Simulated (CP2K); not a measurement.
Runs of CP2K 2026.2 on Al2O3. The typed cell holds 10 atoms: a = 2.884 Å, b = 4.996 Å, c = 9.337 Å, α = 90.00°, β = 90.00°, γ = 90.00°. The cell comes from a database or a generator and needn't be the stable form of this composition.

```tsv
level	cutoff of the non-local correlation (Ry)	gap on the mesh (eV)	pressure (GPa)	largest force (eV/Å)
M06-L	-	(d)	-	-
BEEF-vdW	300	1.96	14.3	41.71
LDA	-	(b)	14.8	42.82
vdW-DF-cx	300	1.97	14.8	42.34
PBEsol	-	2.06	15.2	42.52
OLYP	-	2.18	(c)	(a)
PBE	-	2.07	16.0	42.22
```

Alike in all rows: task atomic charges; potentials or basis POTENTIAL_UZH Al GTH-PBE-q3, O GTH-PBE-q6; DZVP-MOLOPT-PBE-GTH basis; no spin polarisation; cell atom 1 moved 0.75 Å; k mesh 7 × 4 × 3; smearing fermi-dirac 0.05 eV.

Question: Fill in the values left out.

Answer: (a) 41.86; (b) 2.01; (c) 14.2; (d) 2.53.

Caveats: an odd mesh through Γ misses points on the zone boundary, where band edges often lie; the basis of atomic orbitals isn't converged, which shifts pressures, moduli and gaps; the potentials were made for another functional, which shifts forces and pressure (some runs); the forces don't sum to zero, a sign of grid noise (some runs); forces of over 1 eV/Å show positions far from the minimum, so gaps and moduli don't describe the material at rest (some runs).

Run times: 7 timed runs behind this (inputs of 10 atoms) needed 77 s to 3.5 min of wall time each (median 92 s), on one thread of Arm Neoverse V2. Launch command: `OMP_NUM_THREADS=1 cp2k.psmp -i al2o3_charges.inp -o al2o3_charges.out`. The hosts were shared with other jobs, which can slow a run.
